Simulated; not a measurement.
A run of the program:

The input input.yaml:

```yaml
crystal:
  lattice:
    - [3.11012508, 0.0, 0.0]
    - [0.0, 3.11012508, 0.0]
    - [0.0, 0.0, 3.11012508]
  atoms:
    - { symbol: Pd, position: [0.5, 0.5, 0.5] }
    - { symbol: Mn, position: [0.0, 0.0, 0.0], spin: 4.0 }
hamiltonian:
  xc: rpbe
  pseudopotentials: { kind: paw }
magnetization:
  spin_polarized: true
kpoints:
  mp_grid: { grid: [9, 9, 9] }
  band_path:
    path:
      - [[0.0, 0.0, 0.0], [0.0, 0.5, 0.0], [0.5, 0.5, 0.0], [0.0, 0.0, 0.0], [0.5, 0.5, 0.5], [0.0, 0.5, 0.0]]
      - [[0.5, 0.5, 0.0], [0.5, 0.5, 0.5]]
    npoints: 14
scf:
  occupations: { method: fermi_dirac, width: 0.05 }
  n_extra_bands: 6
output:
  forces: true
  stress: true
  eigenvalues: true
  fatbands: false
  write_density: true
  write_potential: true
  elf: true
  volumetric_format: npy
```

Potentials or basis: built-in PAW.

The run is started by

```bash
$ dft run input.yaml --threads 2 --pin off --max-ram 5632MiB --backend cpu --events-out ev --progress --plain --runs-dir out
```

Hardware: 2 threads of Arm Neoverse V2 (shared host).

Task: How long does it take, and how much memory?

Result: Run time: 3.7 s on 2 threads of Arm Neoverse V2 (shared host), peak memory 0.33 GiB. Counts: scf iterations 11, plane waves 619, k points 35, bands 23.
